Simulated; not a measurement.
# Equilibrium volume of LuSe by functional

```xyz
2
Lattice="0.0000 2.7880 2.7880 2.7880 0.0000 2.7880 2.7880 2.7880 0.0000" Properties=species:S:1:pos:R:3 pbc="T T T"
Lu    0.0000    0.0000    0.0000
Se    2.7880    2.7880    2.7880
```

The cell is COD entry 1538176, as deposited and not checked against the literature; nothing was relaxed.

No spin–orbit coupling, which matters for the heavy atoms here.

All-electron LAPW, scalar-relativistic.

Sampling and basis: a Γ-centred 9×9×9 k mesh, Fermi–Dirac smearing of 0.02 eV, basis error target 1 meV/atom, no spin polarisation.

With PBE, a Birch–Murnaghan fit over five volumes gives V0 = 22.43 Å³/atom, B0 = 81.3 GPa and B0′ = 4.63. At the listed cell (21.67 Å³/atom) the functionals give these pressures:

```csv
functional,P (GPa)
PBE,3.02
LDA,-4.07
PBEsol,-1.17
r²SCAN,1.52
```

Taking the stiffness at this cell, B = B0 + B0′P = 95.3 GPa, to hold for all functionals, estimate each one's zero-pressure volume for this shape.

Murnaghan's form from the cell, V0 = V (1 − B0′P/B)^(−1/B0′), gives LDA 20.84, PBEsol 21.41, r²SCAN 22.03 Å³/atom, against 22.43 for PBE; in length, LDA -2.4 %, PBEsol -1.5 %, r²SCAN -0.6 % from PBE. Each functional's own stiffness differs, by 20 to 30 % at times, and the shifts of volume are uncertain by as much.

A second r²SCAN run at V/V(cell) = 1.04 gives -2.04 GPa. Use both r²SCAN points to improve its estimate.

The mean modulus over that step is −ΔP/Δln V = 91 GPa. A Murnaghan curve with the same B0′ through both points has B0 = 92 GPa and V0 = 22.02 Å³/atom, which confirms the first estimate of 22.03.

Cost: 9 timed runs behind this (inputs of 2 atoms) needed 14 to 34 s of wall time each (median 17 s), on one thread (processor not recorded). Launch command of the longest: `dft run input.yaml --threads 1 --pin off --max-ram 2048MiB --backend cpu --events-out ev --progress --plain --runs-dir out`. The program was a development build.
